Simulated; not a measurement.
# A run on ScAl2 that went wrong

Someone meant to compute ScAl2 with r2SCAN, plane waves and PAW and wrote this input.

```yaml
crystal:
  lattice:
    - [0.0, 3.7776526849, 3.7776526849]
    - [3.7776526849, 0.0, 3.7776526849]
    - [3.7776526849, 3.7776526849, 0.0]
  atoms:
    - { symbol: Sc, position: [0.5, 0.5, 0.5] }
    - { symbol: Sc, position: [0.75, 0.75, 0.75] }
    - { symbol: Al, position: [0.125, 0.125, 0.125] }
    - { symbol: Al, position: [0.625, 0.125, 0.125] }
    - { symbol: Al, position: [0.125, 0.625, 0.125] }
    - { symbol: Al, position: [0.125, 0.125, 0.625] }
basis:
  ecutwfc: 500
kpoints:
  mp_grid: { grid: [8, 8, 8] }
hamiltonian:
  xc: r2scan
scf:
  occupations: { method: gaussian, width: 0.1 }
  max_iter: 1
output:
  forces: true
  stress: true
  eigenvalues: true
```

Command:

```bash
dft run input.yaml --threads 1 --pin off --max-ram 2560MiB --backend cpu --events-out ev --progress --plain --runs-dir out
```

From the log (HF is the Harris–Foulkes energy, dr2 the density residual in eV):

```text
Pseudopotential: Sc, paw, valence charge 11, recommended cutoff 500 eV (meta_gga)
Pseudopotential: Al, paw, valence charge 3, recommended cutoff 500 eV (meta_gga)
Crystal: 6 atoms, lattice volume = 107.819 Å³
Basis set: ecut = 500 eV, 2733 PW (Γ), exchange–correlation on 160×160×160 points (64 copies of the dense FFT grid, shifted against one another)
Bands: 23, of which v1, the nominal top of the filled ones, is band 17 counted from 1 (16 counted from 0)
Symmetry: 48 space group operations
Space group: Fd-3m (ITA 227), of the structure as read, at distance tolerance 4.8e-5 Å
k-points: 29 of 512
PAW frozen core: Sc, regenerated for the run's functional (the file was generated under x = pbe(κ = 0.804, μ = 0.2195), c = pbe(β = 0.0667))
PAW frozen core: Al, regenerated for the run's functional (the file was generated under x = pbe(κ = 0.804, μ = 0.2195), c = pbe(β = 0.0667))
Initial density: superposition of atomic densities, corrected by the library's trained network
SCF iter   1: HF=-6445.999275 eV  Δρ=9.57e-3  dr2=1.47e-1  dr2_τ=3.10e-2
Error: did not converge after 1 iterations: dr2 = 1.47e-1 (threshold 1.00e-7), under the density mixer `msr1`, which `scf.mixing.algorithm: auto` chose by the deck's other keys (type `scf.mixing.algorithm: msr1` to keep it); raise `scf.max_iter`, which need not help a stalled SCF …
```

Task: Name the fault and the cure.

Result: The fault is too few SCF iterations allowed. The limit came before the density residual met its threshold. The cure is a higher or no limit.

Fix:

```diff
 scf:
-  max_iter: 1
```

The mended run converges, with no gap, a pressure of 0.03 GPa.

Time of the mended run: 22 s on 1 thread of Intel(R) Xeon(R) Processor @ 2.50GHz (Skylake/Cascade Lake), on a shared host, peak memory 0.68 GiB.